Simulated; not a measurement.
**Sensitivity of the gradients in KAlH4 to the input**

Cell: an entry of the Crystallography Open Database (COD; perhaps a calculated or model structure), taken as it stands.

```xyz
24
Lattice="8.8230 0.0000 0.0000 0.0000 5.8590 0.0000 0.0000 0.0000 7.3870" Properties=species:S:1:pos:R:3 pbc="T T T"
K     2.8939    4.3942    4.9124
K     5.9291    1.4647    2.4746
K     1.5176    1.4647    1.2189
K     7.3054    4.3942    6.1681
Al    0.6264    1.4647    5.0010
Al    8.1966    4.3942    2.3860
Al    3.7851    4.3942    1.3075
Al    5.0379    1.4647    6.0795
H     6.3261    1.4647    7.0620
H     2.4969    4.3942    0.3250
H     6.9084    4.3942    3.3685
H     1.9146    1.4647    4.0185
H     4.9409    2.7772    5.1192
H     3.8821    5.7067    2.2678
H     8.2936    3.0818    1.4257
H     0.5294    0.1523    5.9613
H     3.8821    3.0818    2.2678
H     4.9409    0.1523    5.1192
H     0.5294    2.7772    5.9613
H     8.2936    5.7067    1.4257
H     0.7676    4.3942    3.2207
H     8.0554    1.4647    4.1663
H     3.6439    1.4647    6.9142
H     5.1791    4.3942    0.4728
```

Atoms are numbered from 1 in the order listed; like atoms form one site, named after its first atom.

Reference run. The numbers come from a DFT calculation (PBE, plane waves and PAW, scalar-relativistic, 420 eV cutoff, Γ-centred 3×5×4 k-points, Fermi–Dirac smearing 0.02 eV).

**Question.** The input is changed as follows: `hamiltonian.xc`: pbe → rpbe; `basis.ecutwfc`: not typed → 450 eV; `kpoints.mp_grid.grid`: [3, 5, 4] → [2, 4, 3]. What happens to V_zz (10²¹ V/m²) and η?

**Answer.** 

| site | atom | V_zz reference | η reference | V_zz changed | η changed |
| --- | --- | --- | --- | --- | --- |
| K | 1 | -0.76 | 0.15 | -0.78 | 0.14 |
| Al | 5 | -0.79 | 0.11 | -0.80 | 0.11 |
| H9 | 9 | 0.91 | 0.02 | 0.92 | 0.02 |
| H13 | 13 | 0.90 | 0.06 | 0.91 | 0.06 |
| H21 | 21 | 1.00 | 0.01 | 1.01 | 0.01 |

No V_zz moves by more than 0.02. In per cent, |V_zz| changes by +2 on K, +1 on Al, +1 on H (all sites that start above 0.5). SCF iterations: 6 and 6. In the changed run the k-mesh is coarser than the standard one, yet the gradients stay close to the reference.

On the reference run: The largest force is 0.5 eV/Å, so the atoms aren't at the calculated equilibrium and relaxing them would move these values.

Of two timed runs behind this (inputs of 24 atoms), the shorter took 24 s of wall time and the longer 32 s, on one thread of Arm Neoverse V1. Launch command: `dft run input.yaml --threads 1 --pin off --max-ram 2560MiB --backend cpu --events-out ev --progress --plain --runs-dir out`. The hosts were shared with other jobs. The program was a development build.
